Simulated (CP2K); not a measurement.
Set up this calculation in CP2K 2026.2, as the native input.

```
Task                                   : band structure
Functional                             : LDA
Potentials or basis                    : GTH_POTENTIALS Pd GTH-PADE-q18, Nb GTH-PADE-q13; TZVP-MOLOPT-PBE-GTH basis
Density cutoff                         : 6803 eV
k mesh                                 : 11 × 11 × 11
Occupations                            : fermi-dirac, width 0.01 eV
Spin                                   : no spin polarisation
SCF solver                             : diagonalisation with k points
Quickstep method                       : GPW
EPS_DEFAULT                            : 1.0E-9
EPS_SCF                                : 1.0E-6
MAX_SCF                                : 100
SCF_GUESS                              : ATOMIC
k points reduced by the point group    : yes
Mesh centred on Gamma                  : yes
CHOLESKY                               : OFF
EPS_EIGVAL                             : 1.0E-7
MIXING METHOD                          : BROYDEN_MIXING
MIXING ALPHA                           : 0.4
NBUFFER                                : 8
NGRIDS                                 : 5
Basis sets                             : Pd TZVP-MOLOPT-PBE-GTH-q18, Nb TZVP-MOLOPT-PBE-GTH-q13
Potentials                             : Pd GTH-PADE-q18 of GTH_POTENTIALS, Nb GTH-PADE-q13 of GTH_POTENTIALS
ADDED_MOS                              : [21]
Points a segment of the path (NPOINTS) : 8
Bands added on the path                : 6
REL_CUTOFF (Ry)                        : 60 Ry
MIXING BETA (1/bohr)                   : 1.5 1/bohr
CUTOFF of the grids                    : 500 Ry
```

The system is NbPd2.

```
CELL_PARAMETERS angstrom
4.86949 0.00000 0.00000
2.44641 4.21034 0.00000
-3.27181 -2.77613 2.30223
ATOMIC_POSITIONS crystal
Pd 0.33342 0.33342 0.00000
Pd 0.66658 0.66658 0.00000
Nb 0.00000 0.00000 0.00000
```

The cell comes from a database or a generator and needn't be the stable form of this composition.

One way to write it, as run:

nbpd2_bands.inp

```
&GLOBAL
  PROJECT nbpd2_bands
  RUN_TYPE ENERGY_FORCE
  PRINT_LEVEL LOW
&END GLOBAL
&FORCE_EVAL
  METHOD QS
  STRESS_TENSOR ANALYTICAL
  &DFT
    BASIS_SET_FILE_NAME BASIS_MOLOPT_UZH
    POTENTIAL_FILE_NAME GTH_POTENTIALS
    &MGRID
      CUTOFF 500
      REL_CUTOFF 60
      NGRIDS 5
    &END MGRID
    &QS
      METHOD GPW
      EPS_DEFAULT 1.0E-9
    &END QS
    &KPOINTS
      SCHEME MONKHORST-PACK 11 11 11
      GAMMA_CENTERED T
      SYMMETRY T
      SYMMETRY_BACKEND SPGLIB
    &END KPOINTS
    &SCF
      SCF_GUESS ATOMIC
      EPS_SCF 1.0E-6
      MAX_SCF 100
      ADDED_MOS 21
      CHOLESKY OFF
      EPS_EIGVAL 1.0E-7
      &DIAGONALIZATION ON
        ALGORITHM STANDARD
      &END DIAGONALIZATION
      &MIXING ON
        METHOD BROYDEN_MIXING
        ALPHA 0.4
        BETA 1.5
        NBUFFER 8
      &END MIXING
      &SMEAR ON
        METHOD FERMI_DIRAC
        ELECTRONIC_TEMPERATURE [K] 116.045
      &END SMEAR
    &END SCF
    &XC
      &XC_FUNCTIONAL
        &LDA_X
        &END LDA_X
        &LDA_C_PW
        &END LDA_C_PW
      &END XC_FUNCTIONAL
    &END XC
    &PRINT
      &KPOINTS ON
      &END KPOINTS
      &MULLIKEN ON
      &END MULLIKEN
      &MO ON
        ENERGIES T
        OCCUPATION_NUMBERS T
        &EACH
          QS_SCF 0
        &END EACH
        ADD_LAST NUMERIC
      &END MO
      &BAND_STRUCTURE
        FILE_NAME bands.bs
        ADDED_MOS 6
        &KPOINT_SET
          UNITS B_VECTOR
          NPOINTS 8
          SPECIAL_POINT GAMMA 0.00000000 0.00000000 0.00000000
          SPECIAL_POINT X -0.27820560 0.27820560 0.27820560
          SPECIAL_POINT L -0.08280161 0.08280161 0.47360960
          SPECIAL_POINT T 0.00000000 0.00000000 0.50000000
          SPECIAL_POINT W 0.25000000 0.25000000 0.25000000
          SPECIAL_POINT R 0.00000000 0.50000000 0.00000000
          SPECIAL_POINT X1 0.27820560 0.72179440 -0.27820560
          SPECIAL_POINT Z 0.50000000 0.50000000 -0.50000000
          SPECIAL_POINT GAMMA 0.00000000 0.00000000 0.00000000
          SPECIAL_POINT Y 0.30459600 -0.30459600 0.30459600
          SPECIAL_POINT S 0.50000000 0.00000000 0.00000000
          SPECIAL_POINT W 0.25000000 0.25000000 0.25000000
        &END KPOINT_SET
        &KPOINT_SET
          UNITS B_VECTOR
          NPOINTS 8
          SPECIAL_POINT L1 0.08280161 -0.08280161 0.52639040
          SPECIAL_POINT Y 0.30459600 -0.30459600 0.30459600
        &END KPOINT_SET
        &KPOINT_SET
          UNITS B_VECTOR
          NPOINTS 8
          SPECIAL_POINT Y1 0.69540400 0.30459600 -0.30459600
          SPECIAL_POINT Z 0.50000000 0.50000000 -0.50000000
        &END KPOINT_SET
      &END BAND_STRUCTURE
    &END PRINT
  &END DFT
  &SUBSYS
    &CELL
      A 4.8694855589 0.0000000000 0.0000000000
      B 2.4464129817 4.2103388381 0.0000000000
      C -3.2718102363 -2.7761258678 2.3022320803
      PERIODIC XYZ
    &END CELL
    &COORD
      SCALED
      Pd  0.3334237300 0.3334237300 0.0000000000
      Pd  0.6665762700 0.6665762700 0.0000000000
      Nb  0.0000000000 0.0000000000 0.0000000000
    &END COORD
    &KIND Pd
      BASIS_SET TZVP-MOLOPT-PBE-GTH-q18
      POTENTIAL GTH-PADE-q18
    &END KIND
    &KIND Nb
      BASIS_SET TZVP-MOLOPT-PBE-GTH-q13
      POTENTIAL GTH-PADE-q13
    &END KIND
    &PRINT
      &ATOMIC_COORDINATES ON
      &END ATOMIC_COORDINATES
      &CELL ON
      &END CELL
      &SYMMETRY ON
      &END SYMMETRY
    &END PRINT
  &END SUBSYS
  &PRINT
    &FORCES ON
    &END FORCES
    &STRESS_TENSOR ON
    &END STRESS_TENSOR
  &END PRINT
&END FORCE_EVAL
```

Potentials or basis: GTH_POTENTIALS Pd GTH-PADE-q18, Nb GTH-PADE-q13; TZVP-MOLOPT-PBE-GTH basis.

The run is started by

```bash
$ OMP_NUM_THREADS=1 cp2k.psmp -i nbpd2_bands.inp -o nbpd2_bands.out
```

It gave:

```yaml
Pressure: -13.5 GPa
Largest_force: 0.049 eV/Å
Band_gap_on_the_k_mesh: none (metal or under the smearing width)
Mulliken_charges: Pd +0.46; Nb -0.91 e
```

Caveat: Mulliken charges move with the basis; the basis of atomic orbitals isn't converged, which shifts pressures, moduli and gaps.

Run time: 5.5 min on 1 thread of Arm Neoverse V1 (shared host), peak memory 0.74 GiB.
